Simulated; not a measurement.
# YS: a shear that moves c along a

The task here is to estimate one member of a computed series from the others.

Method: DFT PBEsol, scalar-relativistic, plane waves, PAW.

2 further runs of the same task are left out: 2 set aside as unsound or not needed.

## Starting point

Symmetry: Fm-3m, No. 225, cubic system. The conventional cell has a = 5.460 Å, b = 5.460 Å, c = 5.460 Å, α = 90.00°, β = 90.00°, γ = 90.00°. Y (site symmetry m-3m) is surrounded by 6 S at 2.73 Å. S (site symmetry m-3m) is surrounded by 6 Y at 2.73 Å.

As a file:

```xyz
4
Lattice="2.7302 2.7302 0.0000 -2.7302 2.7302 0.0000 0.0000 0.0000 5.4604" Properties=species:S:1:pos:R:3 pbc="T T T"
Y     0.0000    2.7302    0.0000
Y     0.0000    0.0000    2.7302
S     0.0000    0.0000    0.0000
S     0.0000    2.7302    2.7302
```

The unstrained cell was computed beforehand with the same settings: E(σ→0) = -9368.5167 eV for 4 atoms, gap none (metal).

Set-up of the first run:

input.yaml

```yaml
crystal:
  lattice:
    - [2.7301793053, 2.7301793053, 0.0]
    - [-2.7301793053, 2.7301793053, 0.0]
    - [0.057915849, 0.057915849, 5.4603586106]
  atoms:
    - { symbol: "Y", position: [0.5, 0.5, 0.0] }
    - { symbol: "Y", position: [0.0, 0.0, 0.5] }
    - { symbol: S, position: [0.0, 0.0, 0.0] }
    - { symbol: S, position: [0.5, 0.5, 0.5] }
basis:
  ecutwfc: 420
kpoints:
  mp_grid: { grid: [14, 14, 10] }
hamiltonian:
  xc: pbesol
scf:
  occupations: { method: gaussian, width: 0.1 }
output:
  forces: true
  stress: true
  eigenvalues: true
```

Run with:

```
$ dft run input.yaml --threads 1 --pin off --max-ram 2560MiB --backend cpu --events-out ev --progress --plain --runs-dir out
```

Among the steps run: The cell strained by +1.5 %; Strain +3.0 %; The cell strained by +4.5 %; At +6.0 %; The cell strained by +9.0 %.

One of the session's tables, all rows but one given; the rest of the session is left out.

It belongs to the step «Energy and stress against strain (a metal throughout)». Lengths are those of the vectors of the cell that was run; stresses in GPa:

```
strain (%)  ΔE (meV/atom)  c (Å)
      +0.0            0.0  5.460
      +1.5            0.4  5.461
      +3.0              ?      ?
      +4.5            3.1  5.466
      +6.0            5.6  5.470
      +9.0           13.2  5.482
```

**Question.** Estimate the row for strain (%) = +3.0.

Worked estimate for «ΔE (meV/atom)». A straight line through the neighbours (1.5, 0.4) and (4.5, 3.1) gives 0.4 + (3.1 − 0.4) × (3.0 − 1.5) / (4.5 − 1.5) = 1.8; a parabola fitted to 4 rows on both sides gives 1.4.

The run gave: ΔE (meV/atom): 1.4; c (Å): 5.463. In «ΔE (meV/atom)» the line misses by +0.4 and the parabola by 0.0.

ΔE is over the unstrained cell. Stress in GPa, positive in compression, on the Cartesian axes of the input. 

Time and hardware: 6 of the runs behind this (PBEsol single point; inputs of 4 atoms) needed 19 to 59 s of wall time each (median 42 s), on one thread of Arm Neoverse V1 or Arm Neoverse V2. The hosts were shared, and the program was a development build.
